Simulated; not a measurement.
YTe:

```
CELL_PARAMETERS angstrom
0.00000 3.04000 3.04000
3.04000 0.00000 3.04000
3.04000 3.04000 0.00000
ATOMIC_POSITIONS crystal
Te 0.00000 0.00000 0.00000
Y 0.50000 0.50000 0.50000
```

A run of the program on this cell left the log below. Logs are shortened: lines on timing, memory, paths and dates and some standing lists are left out, and cuts for length are marked.

```text
Warning: RAYON_NUM_THREADS=2 ignored (pool sized by the plan → 2); use --threads N
Engine: dft, aarch64-unknown-linux-gnu
Pseudopotentials: kind: paw
Pseudopotential: Te, paw, valence charge 16, recommended cutoff 500 eV (meta_gga), Te.paw
Pseudopotential: Y, paw, valence charge 11, recommended cutoff 500 eV (meta_gga), Y.paw
Functional definition: r2SCAN
  parameter k0 = 0.174
  parameter k1 = 0.065
  parameter a1 = 4.9479
  exchange = r2scan_x(k0 = k0, k1 = k1, a1 = a1)
  correlation = r2scan_c
Crystal: 2 atoms, lattice volume = 56.189 Å³
Basis set: ecut = 500 eV, 1411 PW (Γ), exchange–correlation on 128×128×128 points (64 copies of the dense FFT grid, shifted against one another)
Bands: 18, of which v1, the nominal top of the filled ones, is band 14 counted from 1 (13 counted from 0)
Symmetry: 48 space group operations
Space group: Fm-3m (ITA 225), of the structure as read, at distance tolerance 3.8e-5 Å
k-points: 29 of 512
Non-local potential: Te, projectors of the file, l = 0: 2, l = 1: 2, l = 2: 2, l = 3: 2
Non-local potential: Y, projectors of the file, l = 0: 3, l = 1: 2, l = 2: 2, l = 3: 1
PAW form: soft (Blöchl's): semilocal exchange-correlation on the pseudo side does not see the compensation charge
PAW frozen core: Te, regenerated for the run's functional (the file was generated under x = pbe(κ = 0.804, μ = 0.2195149727645171), c = pbe(β = 0.06672455060314922))
PAW frozen core: Y, regenerated for the run's functional (the file was generated under x = pbe(κ = 0.804, μ = 0.2195149727645171), c = pbe(β = 0.06672455060314922))
PAW one-centre angular grid: Te, 590 points (default); XC on 160 Gauss nodes
PAW one-centre angular grid: Y, 590 points (default); XC on 160 Gauss nodes
Initial density: superposition of atomic densities (neutral atoms: chi_scale 0, normalization atom), corrected by the library's trained network
Initial wavefunctions: pseudopotential atomic-orbital guess
Functional: x = r2scan, c = r2scan; τ floored in thin density (d = 2e-4 eV/Å³)
SCF iter   1: F=—  HF=-10857.534407 eV  |F-HF|=—  |Δ(HF+E_count)|=         —  Δρ=4.38e-3  dr2=1.42e-2  dr2_τ=4.37e-3  ethr=1.77e-3  ⟨swp⟩=6.3  Hψ=6169  notcnv=0  defer=5
automatic band count: the SCF goes on with 22 bands, as 18 were too few: the levels above may hold too much charge
[... 61 lines left out ...]
Free energy (F): -10857.606490 eV
Harris-Foulkes:  -10857.606490 eV  (|F-HF|=5.46e-12)
Internal energy: -10857.592110 eV  (E = F + TS)
E sigma→0 (E₀):  -10857.599300 eV
Entropy (-TS):   -0.014380 eV (-7.190 meV/atom)
Fermi energy:    12.093014 eV
--- Per-component energies (eV) ---
  E_band       = -359.883787
  E_kinetic    = 487.151257
  E_local      = -1782.226332  (includes V_loc(G=0)·N_el)
  E_nonlocal   = -260.099865
  E_hartree    = 977.304128
  E_xc         = -284.699685
  E_vxc        = -335.338305  (∫ρ·V_xc dr)
  E_paw        = -7529.095217  (= ΣΔE_a)
  E_vpaw       = -442.673181  (= ΣTr[D̂ρ^β])
  E_aug_tail   = -0.000036  (compensation charges beyond the density's cutoff)
  E_vtau       = 18.694433  (kinetic-family band-sum trace: ∫τ·v_τ [+ j·A + Jᵃ·Aᵃ] dr)
  E_ewald      = -2466.057262
  E_core_change = 0.130902  (= ΣΔE_core)
  E_smearing   = -0.014380  (= −TS)
  E_closure    = 0.000000  (closes the sum)
  Σ components = -10857.606490   (vs F -10857.606490, Δ=0.00e0)
--- Forces (eV/Å), atoms counted from 1 ---
  atom   1  Te    -0.00000000     0.00000000     0.00000000
  atom   2  Y      0.00000000     0.00000000    -0.00000000
  max |Σ_I F_I| component: 2.29e-29 eV/Å
--- Stress (GPa, compression-positive) ---
        0.017451      -0.000000      -0.000000
       -0.000000       0.017451      -0.000000
       -0.000000      -0.000000       0.017451
  P = ⅓ Tr σ = 0.0175 GPa (0.175 kbar)
--- Band table (eV; the first three rows and the last of 29) ---
  k-point 0: bands = ["-33.5817", "-26.8744", "-26.8744", "-26.8442", "-26.8442", "-26.8442", "-12.9074", "-12.9074", "-12.9074", "-1.8031", "9.4159", "9.4159", "9.4159", "11.8269", "11.8269", "11.8269", "12.4036", "12.4036", "13.8091", "17.6791", "22.3102", "22.3102"]
  k-point 1: bands = ["-33.5808", "-26.8745", "-26.8745", "-26.8441", "-26.8440", "-26.8440", "-12.9259", "-12.9076", "-12.9076", "-1.6686", "8.4866", "8.9606", "8.9606", "12.0546", "12.0666", "12.0666", "13.0810", "13.0810", "14.6557", "18.1442", "20.7005", "21.2437"]
  k-point 2: bands = ["-33.5788", "-26.8747", "-26.8747", "-26.8439", "-26.8436", "-26.8436", "-12.9701", "-12.9082", "-12.9082", "-1.3156", "7.0065", "8.2435", "8.2435", "12.3487", "12.6289", "12.6289", "14.5424", "14.5424", "15.9602", "18.4452", "19.5221", "19.5221"]
  k-point 28: bands = ["-33.5749", "-26.8744", "-26.8724", "-26.8434", "-26.8434", "-26.8420", "-12.9718", "-12.9718", "-12.9465", "-0.8162", "7.0296", "7.0296", "7.1289", "12.8742", "12.8742", "13.6018", "14.6317", "14.6940", "18.3024", "18.5424", "19.0572", "19.0572"]
--- Relaxed structure (4 steps of the walk, 4 accepted, 1 SCFs on fresh bases) ---
  F+E_penalty+E_count = -10857.60648967 eV   max|allowed force component| = 1.170e-29 eV/Å   (the final SCF, on the basis selected at the relaxed cell)
  cell:  # Å, volume = 58.6174 Å³
    - [3.0572232197373535e-34, 3.0831794706834583, 3.0831794706834583]
    - [3.0831794706834583, -3.3815052183656817e-34, 3.0831794706834583]
    - [3.0831794706834583, 3.0831794706834583, -8.476877251261272e-34]
  atoms:
    - { symbol: Te, position: [-1.0558826449490519e-33, 6.757648927673678e-34, 5.912942811714112e-34] }
    - { symbol: Y, position: [0.5, 0.5, 0.5] }
```

Question: What input gives this log?

Answer: Relaxation of cell and atoms with r2SCAN, no spin polarisation. The files as run (others can give the same):

input.yaml
```yaml
crystal:
  lattice:
    - [0.0, 3.04, 3.04]
    - [3.04, 0.0, 3.04]
    - [3.04, 3.04, 0.0]
  atoms:
    - { symbol: Te, position: [0.0, 0.0, 0.0] }
    - { symbol: "Y", position: [0.5, 0.5, 0.5] }
hamiltonian:
  xc: r2scan
  pseudopotentials: { kind: paw }
kpoints:
  mp_grid: { grid: [8, 8, 8] }
scf:
  occupations: { method: fermi_dirac, width: 0.05 }
output:
  forces: true
  stress: true
  eigenvalues: true
  write_density: true
  write_potential: true
  elf: true
  volumetric_format: npy
relax:
  f_tol: 0.01
  max_steps: 40
  cell: { stress_tol: 0.05 }
```

Potentials or basis: built-in PAW.
The run is started by
```sh
$ dft run input.yaml --threads 2 --pin off --max-ram 5632MiB --backend cpu --events-out ev --progress --plain --runs-dir out
```

Caveat: the plane-wave basis is chosen anew once the cell has moved, so the energies of steps on either side of that aren't comparable; the PAW data sets come from PBE, with cores solved anew for the run's functional, which leaves a small shift of forces and pressure.

Run time: the r2SCAN cell relaxation behind this (2 atoms in its input) took 21 s of wall time on 2 threads of Arm Neoverse V1, with a peak memory of 0.5 GiB. The host was shared, so the time is rough. The program was a development build.
